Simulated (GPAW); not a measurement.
# Al2Au in GPAW: the effect of target pressure

The system is Al2Au.

```
Au Al
1.0
     0.00000    3.00000    3.00000
     3.00000    0.00000    3.00000
     3.00000    3.00000    0.00000
Au Al
1 2
Cartesian
  0.0000 0.0000 0.0000
  4.5000 4.5000 4.5000
  1.5000 1.5000 1.5000
```

Alike in all runs:

| Property | Result |
| --- | --- |
| Program | GPAW 26.7.0 |
| Task | relaxation of cell and atoms |
| Functional | PBEsol |
| Potentials or basis | PAW data sets generated in the run's folder for this functional |
| Cutoff | 600 eV |
| Basis | pw |
| k mesh | 8 × 8 × 8 |
| Occupations | fermi-dirac, width 0.05 eV |
| Spin | no spin polarisation |

Each run relaxes the cell or the atoms first.

Task: One run gave: relaxed volume 15.89 Å³/atom. Which target pressure did it use?
A. 5 GPa
B. 20 GPa
C. 2 GPa
D. 0 GPa
E. 10 GPa

Result: B.

```tsv
target pressure	target pressure	relaxed volume (Å³/atom)
0 GPa	-	18.07
2 GPa	2 GPa	17.77
5 GPa	5 GPa	17.37
10 GPa	10 GPa	16.80
20 GPa	20 GPa	15.89
30 GPa	30 GPa	15.19
```

Caveats: with these Cu and Au data sets, volumes or pressures lay over 1.5 % or 2 GPa off other programs in two to four cells of ten; the real-space grid changes only in steps as the cell moves; the volume moved by over 15 % at a fixed basis, so the end points are rough (some runs).

Runs at the PBE level aren't shown here.

Timing: 6 timed runs behind this (PBEsol cell relaxation; inputs of 3 atoms) took 47 to 82 s of wall time each (median 65 s), on one thread of Arm Neoverse V2. The hosts were shared with other jobs, which can slow a run.
